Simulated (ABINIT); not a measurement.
A calculation with ABINIT 10.8.3 (patched build) of ZrGeSe (native input, structure from a POSCAR):

Contents of run.abi:

```
# Pseudopotentials
pp_dirpath "./"
pseudos "Zr.GGA_PBE-JTH.xml, Se.GGA_PBE-JTH.xml, Ge.GGA_PBE-JTH.xml"

# Structure
structure "poscar:POSCAR"
natom 6

# Plane-wave basis
ecut 22.0
pawecutdg 44.0

# k points
kptopt 1
ngkpt 7 7 4
nshiftk 1
shiftk 0.0 0.0 0.0

# Exchange and correlation
ixc 11

# Bands and occupations
nband 39
occopt 3
tsmear 0.00183747

# SCF cycle
nstep 100
tolvrs 1.0e-9

# Output
iomode 3
prtwf 0
prtden 0
prteig 0
prtebands 0
enunit 1
prtvol 2
```

File POSCAR:

```
ZrGeSe
1.0
    3.6900000000      0.0000000000      0.0000000000
    0.0000000000      3.6900000000      0.0000000000
    0.0000000000      0.0000000000      8.2400000000
Zr Se Ge
2 2 2
Direct
    0.5000000000      0.0000000000      0.7320000000  Zr
    0.0000000000      0.5000000000      0.2680000000  Zr
    0.5000000000      0.0000000000      0.3820000000  Se
    0.0000000000      0.5000000000      0.6180000000  Se
    0.5000000000      0.5000000000      0.0000000000  Ge
    0.0000000000      0.0000000000      0.0000000000  Ge
```

Potentials or basis: JTH PAW PBE v2.0.

Command:

```bash
$ abinit run.abi > log 2>&1
```

Problem. Write the same calculation in another form: ASE script, Cartesian positions.

Solution. As run:

The input run.py:

```python
import json, os
import numpy as np
from ase.units import GPa
from ase.calculators.abinit import Abinit, AbinitProfile
from ase.io import read

atoms = read('ZrGeSe.xyz')

profile = AbinitProfile(command='abinit', pp_paths=[os.path.abspath('pseudos')])
params = dict(
    pps='pawxml', xc='PBE',
    ecut=598.6505,
    pawecutdg=1197.301,
    kptopt=1,
    ngkpt=[7, 7, 4],
    nshiftk=1,
    shiftk=[0.0, 0.0, 0.0],
    ixc=11,
    nband=39,
    occopt=3,
    tsmear=0.05,
    nstep=100,
    tolvrs=1e-09,
    prtwf=0,
    prtden=0,
)

atoms.calc = Abinit(profile=profile, directory='run', **params)
energy = atoms.get_potential_energy()
forces = atoms.get_forces()
stress = atoms.get_stress()
print(f'energy {energy:.6f} eV')
print('forces (eV/A)')
print(np.round(forces, 5))
print('stress (GPa, Voigt, tension positive)', np.round(stress / GPa, 4))
json.dump(dict(energy=energy, forces=forces.tolist(), stress=stress.tolist(), cell=atoms.cell.tolist(), frac=atoms.get_scaled_positions(wrap=False).tolist()), open('results.json', 'w'))
```

The input ZrGeSe.xyz:

```xyz
6
Lattice="3.6900000000 0.0000000000 0.0000000000 0.0000000000 3.6900000000 0.0000000000 0.0000000000 0.0000000000 8.2400000000" Properties=species:S:1:pos:R:3 pbc="T T T"
Zr     1.8450000000      0.0000000000      6.0316800000
Zr     0.0000000000      1.8450000000      2.2083200000
Se     1.8450000000      0.0000000000      3.1476800000
Se     0.0000000000      1.8450000000      5.0923200000
Ge     1.8450000000      1.8450000000      0.0000000000
Ge     0.0000000000      0.0000000000      0.0000000000
```

Potentials or basis: JTH PAW PBE v2.0.

Command:

```console
$ python run.py
```

Both were run:

|  | native input, structure from a POSCAR | ASE script, Cartesian positions |
| --- | --- | --- |
| Pressure | 4.1 GPa | 4.1 GPa |
| Largest force | 0.450 eV/Å | 0.450 eV/Å |
| Band gap on the k mesh | none (metal or under the smearing width) | none (metal or under the smearing width) |
| Valence electrons inside the program's atomic spheres | Zr 9.01; Se 4.04; Ge 12.41 | Zr 9.01; Se 4.04; Ge 12.41 |

Keys that steer only the numerical path or the files written may differ.

Cost: two timed runs behind this (PBE single point; inputs of 6 atoms) took 5.8 min of wall time each, on one thread of Arm Neoverse N1. The hosts were shared with other jobs.
